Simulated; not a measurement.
# TaN: the effect of functional

Crystal: TaN.

```
Ta N
1.0
     0.00000    2.18144    2.18144
     2.18144    0.00000    2.18144
     2.18144    2.18144    0.00000
Ta N
1 1
Direct
  0.50000 0.50000 0.50000
  0.00000 0.00000 0.00000
```

The cell comes from a database or a generator and needn't be the stable form of this composition.

The cell isn't the ideal one: volume scaled by 0.96.

Alike in all runs:

* Program: an electronic-structure code
* Task: single point
* Potentials or basis: all-electron LAPW, scalar-relativistic
* Cutoff: 366 eV (chosen from the basis error)
* Basis error allowed: 0.001 eV/atom
* k mesh: 10 × 10 × 10
* Occupations: fermi-dirac, width 0.05 eV
* Spin: no spin polarisation

```tsv
functional	pressure (GPa)
LDA	-3.8
PBEsol	?
r2SCAN	8.3
```

**Question.** What does the run with functional PBEsol give?

**Answer.** Pressure 3.1 GPa.

Wall time of the runs with 2 atoms in the input: LDA single point, 13 s; PBEsol single point, 13 s; r2SCAN single point, 17 s. They ran on one thread of Arm Neoverse V1. Each time covers all that its run computed. The hosts were shared, and the program was a development build.
